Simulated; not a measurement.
Level of theory: DFT PBE, scalar-relativistic, plane waves, PAW. All cells share a 420 eV cutoff and Γ-centred k meshes spaced at most about 0.3 Å⁻¹ (about 0.25 or finer for metals, 2π included). No spin polarisation.

These are static total energies at zero pressure.

Two relaxed structures of Bi₃Te₂S:

A.

```
CELL_PARAMETERS angstrom
5.19646 0.00000 0.00000
-2.59823 4.50027 0.00000
0.00000 0.00000 10.57088
ATOMIC_POSITIONS crystal
Bi 0.33333 0.66667 0.23519
Bi 0.66667 0.33333 0.81249
Bi 0.66667 0.33333 0.51814
Te 0.00000 0.00000 0.87299
Te 0.66667 0.33333 0.18637
S 0.33333 0.66667 0.48481
```

B.

```
CELL_PARAMETERS angstrom
4.36181 0.00000 0.00000
-2.18090 3.77743 0.00000
0.00000 0.00000 25.24341
ATOMIC_POSITIONS crystal
Bi 0.00000 0.00000 0.88192
Bi 0.00000 0.00000 0.11808
Bi 0.66667 0.33333 0.71590
Bi 0.33333 0.66667 0.28410
Bi 0.33333 0.66667 0.53416
Bi 0.66667 0.33333 0.46584
Te 0.33333 0.66667 0.79807
Te 0.66667 0.33333 0.20193
Te 0.00000 0.00000 0.64506
Te 0.00000 0.00000 0.35494
S 0.66667 0.33333 0.93027
S 0.33333 0.66667 0.06972
```

Question: Which is lower in energy, and by how much?

Answer: B is lower, by 277 meV/atom. A has space group P3m1 (No. 156), 41.2 Å³/atom and no gap on its mesh; B has space group P-3m1 (No. 164), 34.7 Å³/atom and a gap of 0.10 eV. Counting S or Te atoms around Bi (for each partner element, those within 1.25 times its shortest distance or 1.15 times the sum of covalent radii, where it is the nearest in units of that sum or under 1.3; the shortest distance is added where it is long for a bond; a slash parts the counts of unlike sites), A has Bi 3/4/4 from 3.0 Å and B has Bi 3 from 3.8 Å/6. Origin: A, invented; B, reached from a Materials Project cell.

Weakly bound directions are ill-defined at this level, which has no dispersion term (P3m1, P-3m1), and this can change margins and order among such cells. Spin–orbit coupling, which can matter for Bi and Te, is left out. Kohn–Sham gaps at this level usually fall short of measured ones. The missing spin–orbit coupling can work the other way here. In P3m1 an odd number of electrons in the primitive cell allows no gap without spin; a larger cell or a magnetic state could open one. Cells relaxed within their symmetry can be saddle points.
